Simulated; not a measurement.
Runs of the program on SnSb (Stistaite). The structure is trigonal, space group R-3m (No. 166). Conventional cell: a = 4.307 Å, b = 4.307 Å, c = 10.721 Å, α = 90.00°, β = 90.00°, γ = 120.00°. Sb (site symmetry -3m) has 6 Sn at 3.06 Å as nearest neighbours. Around Sn (site symmetry -3m) lie 6 Sb at 3.06 Å.

```csv
task,level,cell,k mesh,atoms under strain,points for each segment of the path,mesh quality,gap on the mesh (eV),pressure (GPa),relaxed volume (Å³/atom)
relaxation of cell and atoms,PBE0,relaxed,4 × 4 × 4,-,-,coarse,none,0.0,28.23
relaxation of cell and atoms,revPBE+D4,relaxed,8 × 8 × 8,-,-,not flagged,none,0.0,28.10
relaxation of cell and atoms,B3LYP,relaxed,4 × 4 × 4,-,-,coarse,none,0.0,(b)
phonons,PBEsol,as given,6 × 6 × 6,-,-,not flagged,none,-,-
elastic constants,PBEsol,as given,6 × 6 × 6,relaxed,-,not flagged,none,(a),-
band structure,HSE03,as given,4 × 4 × 4,-,4,coarse,none,-0.6,-
relaxation of cell and atoms,revPBE+D3(BJ),relaxed,8 × 8 × 8,-,-,not flagged,none,0.0,27.81
relaxation of cell and atoms,RPBE+D4,relaxed,8 × 8 × 8,-,-,not flagged,none,0.0,27.85
relaxation of cell and atoms,HSE06,relaxed,4 × 4 × 4,-,-,coarse,none,0.0,28.29
```

Alike in all rows: potentials or basis built-in PAW; no spin polarisation; cutoff (eV) 420; smearing fermi-dirac 0.05 eV.

**Question.** Estimate the missing entries.

**Answer.** (a) -1.1; (b) 30.24.

Caveats: some runs use coarse meshes; the PAW data sets come from PBE, with cores solved anew for the run's functional, which leaves a small shift of forces and pressure; the plane-wave basis is chosen anew once the cell has moved, so the energies of steps on either side of that aren't comparable (some runs); pairwise dispersion overbinds metals, which lowers pressure and volume (some runs); elastic constants of metals need much finer meshes, so these are rough (some runs); spin-orbit coupling is left out, which moves the levels of the heavy elements (some runs); the thresholds are loose for stress (some runs).

A k mesh can miss the band edges, and the runs leave out spin-orbit coupling on Sb, Sn.

A gap of «none» marks a metal or a gap under the smearing width.

Runs at the PBE level aren't shown here.

Cost: 9 timed runs behind this took 12 s to 3.5 min of wall time each (median 24 s), on 2 threads of Intel Xeon at 2.7 GHz. Of these: revPBE+D4 cell relaxation, 12 s; RPBE+D4 cell relaxation, 14 s; PBEsol elastic-constant run, 17 s; PBE0 cell relaxation, 69 s; B3LYP cell relaxation, 78 s; HSE03 band structure, 3.5 min. Launch command: `dft run input.yaml --threads 2 --pin off --max-ram 5632MiB --backend cpu --events-out ev --progress --plain --runs-dir out`. Each time covers all that its run computed. The hosts were shared, and the program was a development build.
